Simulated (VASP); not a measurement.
Wanted: the native input for a VASP 6.6.1 run.

- Task: relaxation of cell and atoms
- Functional: PBE
- Potentials or basis: VASP PAW PBE potentials, release 64 (K_sv, Se)
- Cutoff: 600 eV
- k mesh: 6 × 6 × 6
- Occupations: gaussian, width 0.02 eV
- Spin: no spin polarisation
- Dipole correction: no
- Further INCAR settings: ALGO = Normal; EDIFF = 1e-06; IBRION = 2; EDIFFG = -0.005; NSW = 100; ISIF = 3

The structure of K2Se lies in POSCAR:

```
K2Se
1.0
    0.0000000000      3.8380000000      3.8380000000
    3.8380000000      0.0000000000      3.8380000000
    3.8380000000      3.8380000000      0.0000000000
K Se
2 1
Direct
    0.2500000000      0.2500000000      0.2500000000
    0.7500000000      0.7500000000      0.7500000000
    0.0000000000      0.0000000000      0.0000000000
```

The input as run:

INCAR

```
PREC = Accurate
ENCUT = 600
EDIFF = 1E-6
ISMEAR = 0
SIGMA = 0.02
LREAL = False
LASPH = True
NELM = 100
ALGO = Normal
ISIF = 3
LWAVE = False
LCHARG = False
GGA = PE
IBRION = 2
NSW = 100
EDIFFG = -0.005
```

KPOINTS

```
Automatic mesh
0
Gamma
  6 6 6
```

Potentials or basis: VASP PAW PBE potentials, release 64 (K_sv, Se).

Command:

```bash
$ cat potpaw_PBE.64/K_sv/POTCAR potpaw_PBE.64/Se/POTCAR > POTCAR
$ mpirun -np 1 vasp_std > vasp.out
```

It gave:

- Relaxed volume: 38.84 Å³/atom
- Relaxed cell: a = 5.482 Å, b = 5.482 Å, c = 5.482 Å, α = 60.00°, β = 60.00°, γ = 60.00°
- Space group after relaxing (to 0.05 Å): Fm-3m (No. 225)
- Energy gained by relaxing: 1.8 meV/atom
- Ionic steps: 3
- Pressure after relaxing: 0.0 GPa
- Band gap on the k mesh: 2.09 eV, indirect (least direct gap 2.20 eV)

Wall time 90 s on 1 thread of Intel(R) Xeon(R) 6975P-C (Granite Rapids) (shared host), peak memory 0.33 GiB.
